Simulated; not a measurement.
TlF (started from an entry of an open crystallographic database) (r2SCAN+rVV10 geometry), in the program:

```
Tl F
1.0
    -1.94872    1.94872    2.75708
     1.94872   -1.94872    2.75708
     1.94872    1.94872   -2.75708
Tl F
1 1
Direct
  0.00000 0.00000 0.00000
  0.50000 0.50000 0.00000
```

G0W0@PBE with 157 empty bands, a screening cutoff of 140 eV and a 4×4×4 mesh (PAW, contour deformation) gives 2.941 eV over the mesh points, from a PBE gap of 1.930 eV; it sums over 167 bands with 169 plane waves in the screening and a wave cutoff of 420 eV. G0W0 values are finite-basis, finite-mesh values. (Simulation; spin polarisation is off.)

Q: Estimate the gap with potentials of the kind norm-conserving, with them a wave cutoff of 1320 eV.

A: 2.911 eV (-0.030 eV), from a Kohn-Sham gap of 1.935 eV.

Q: Another run gave a Kohn-Sham gap of 1.784 eV and a G0W0 gap of 2.990 eV, summing over 167 bands with 169 plane waves in the screening and a wave cutoff of 420 eV. What was changed?

A: Starting point LDA. The Kohn-Sham gap has moved while bands and screening basis stay.

Q: Estimate the gap with starting point r2SCAN, with them a wave cutoff of 500 eV.

A: 3.186 eV (+0.245 eV), from a Kohn-Sham gap of 2.270 eV.

Q: Estimate the gap with empty bands 289, screening cutoff 210 eV.

A: 3.047 eV (+0.106 eV), from a Kohn-Sham gap of 1.930 eV.

Spin-orbit coupling is left out; in compounds of Pb, Bi, Tl or Hg it can lower a gap by up to about 1 eV, split its edges or invert the bands.

With a shallow d shell on the cation, G0W0 converges slowly in bands and cutoff, so these values are in doubt.

Timing: 5 timed runs behind this (inputs of 2 atoms) took 9.7 to 36 s of wall time each (median 11 s), on 2 threads of Intel Xeon 6975P-C (Granite Rapids). Launch command: `dft run input.yaml --threads 2 --pin off --max-ram 3686MiB --backend cpu --events-out ev --progress --plain --runs-dir out`. The hosts were shared, so the times are rough. The program was a development build.
